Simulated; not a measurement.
# TiO2: a single-point run

The task is a single point on TiO2 that gives the gradients at the nuclei.

Method: DFT, PBE, plane-wave PAW, default files, scalar-relativistic, frozen cores.

**1. The structure to begin with**

It takes space group I4/m (No. 87, tetragonal). The conventional cell has a = 10.195 Å, b = 10.195 Å, c = 2.967 Å, α = 90.00°, β = 90.00°, γ = 90.00°. Around Ti (site symmetry m) lie 6 O at 1.89 to 2.06 Å. Around O (site symmetry m) lie 3 Ti at 1.89 to 2.01 Å. O (site symmetry m) has 3 Ti at 1.92 to 2.06 Å as nearest neighbours.

As a file:

```
CELL_PARAMETERS angstrom
-5.09744 5.09744 1.48372
5.09744 -5.09744 1.48372
5.09744 5.09744 -1.48372
ATOMIC_POSITIONS crystal
Ti 0.64445 0.17259 0.81704
Ti 0.17259 0.35555 0.52813
Ti 0.82741 0.64445 0.47187
Ti 0.35555 0.82741 0.18296
O 0.83626 0.45898 0.29525
O 0.45898 0.16374 0.62272
O 0.54102 0.83626 0.37728
O 0.16374 0.54102 0.70475
O 0.15661 0.79096 0.94757
O 0.79096 0.84339 0.63436
O 0.84339 0.20904 0.05243
O 0.20904 0.15661 0.36564
```

**2. Running it**

input.yaml reads:

```yaml
crystal:
  lattice:
    - [-5.097444405, 5.097444405, 1.48372277]
    - [5.097444405, -5.097444405, 1.48372277]
    - [5.097444405, 5.097444405, -1.48372277]
  atoms:
    - { symbol: Ti, position: [0.64445292, 0.17258691, 0.81703983] }
    - { symbol: Ti, position: [0.17258691, 0.35554708, 0.52813399] }
    - { symbol: Ti, position: [0.82741309, 0.64445292, 0.47186601] }
    - { symbol: Ti, position: [0.35554708, 0.82741309, 0.18296017] }
    - { symbol: O, position: [0.83626247, 0.45898473, 0.2952472] }
    - { symbol: O, position: [0.45898473, 0.16373753, 0.62272226] }
    - { symbol: O, position: [0.54101527, 0.83626247, 0.37727774] }
    - { symbol: O, position: [0.16373753, 0.54101527, 0.7047528] }
    - { symbol: O, position: [0.15660689, 0.79096421, 0.9475711] }
    - { symbol: O, position: [0.79096421, 0.84339311, 0.63435732] }
    - { symbol: O, position: [0.84339311, 0.20903579, 0.0524289] }
    - { symbol: O, position: [0.20903579, 0.15660689, 0.36564268] }
kpoints:
  mp_grid: { grid: [8, 8, 8] }
scf:
  occupations: { method: methfessel_paxton, width: 5.0 }
  max_iter: 80
hamiltonian:
  xc: pbe
  pseudopotentials: { kind: paw, frozen_core: stored }
output:
  forces: true
  stress: true
  populations: true
  efg: { quadrupole_moments_barn: { Ti: 0.247, O: -0.02558 } }
```

Command:

```sh
$ dft run input.yaml --threads 1 --pin off --max-ram 3072MiB --backend cpu --events-out ev --progress --plain --runs-dir out
```

What happens when this is run?

The run converged and reported no error. Convergence says nothing about whether the input makes sense.

Look at the input: scf.occupations.method is methfessel_paxton; scf.occupations.width is 5.0. A smearing of this width stands for electrons at many thousands of kelvin; it empties bonding states and fills antibonding ones.

To check: set scf.occupations.method to fermi_dirac and scf.occupations.width to 0.02.

Time and hardware: of two timed runs behind this (inputs of 12 atoms), the shorter took 47 s of wall time and the longer 89 s, on one thread of Intel Xeon Platinum 8259CL (Skylake/Cascade Lake). The hosts were shared, and the program was a development build.
